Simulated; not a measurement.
## CuI under changes of volume

One of the cells (28.515 Å³/atom); the others are scaled copies at fixed shape and fractional positions:

```
CELL_PARAMETERS angstrom
4.31000 0.00000 0.00000
-2.15500 3.73257 0.00000
0.00000 0.00000 7.09000
ATOMIC_POSITIONS crystal
I 0.66667 0.33333 0.88500
I 0.33333 0.66667 0.38500
Cu 0.66667 0.33333 0.50000
Cu 0.33333 0.66667 0.00000
```

Measurements of this composition are mostly on another form, of space group No. 216.

```yaml
Program: an electronic-structure code
Functional: LDA
Potentials_or_basis: all-electron LAPW, scalar-relativistic
Cutoff: 263 eV (chosen from the basis error)
Basis_error_allowed: 0.002 eV/atom
k_mesh: 7 × 7 × 4
Occupations: fermi-dirac, width 0.05 eV
Spin: no spin polarisation
```

```csv
volume (Å³/atom),energy over the lowest point (meV/atom),pressure (GPa),gap on the mesh (eV),largest force (eV/Å)
26.804,0.00,-2.8,1.09,0.180
27.374,?,?,?,?
27.945,25.87,-4.3,0.97,0.131
28.515,42.45,-5.0,0.92,0.109
29.085,61.08,-5.5,0.87,0.088
29.655,81.46,-5.9,0.83,0.070
30.226,103.33,-6.3,0.79,0.053
```

Task: What does the run at 27.374 Å³/atom give?

Result: Energy over the lowest point 11.59 meV/atom; pressure -3.6 GPa; gap on the mesh 1.03 eV; largest force 0.154 eV/Å.

Worked out: A Birch-Murnaghan fit of order 3 (a polynomial in V^(-2/3)) to the other rows has no minimum within the range. It gives 11.57 meV/atom at 27.374 Å³/atom, against the run's 11.59, and -dE/dV = -3.6 GPa, against -3.6. A straight line through the other rows of the gap, of slope -2.49 eV per unit of ln V (its deformation potential), gives 1.03 eV, against the run's 1.03.

Energies are extrapolated to zero smearing.

Caveats: spin-orbit coupling is left out, which moves the levels of the heavy elements.

Cost: 7 timed runs behind this (LDA single point; inputs of 4 atoms) took 34 to 38 s of wall time each (median 36 s), on 2 threads of Arm Neoverse V2. Launch command: `dft run input.yaml --threads 2 --pin off --max-ram 6144MiB --backend cpu --events-out ev --progress --plain --runs-dir out`. The hosts were shared with other jobs. The program was a development build.
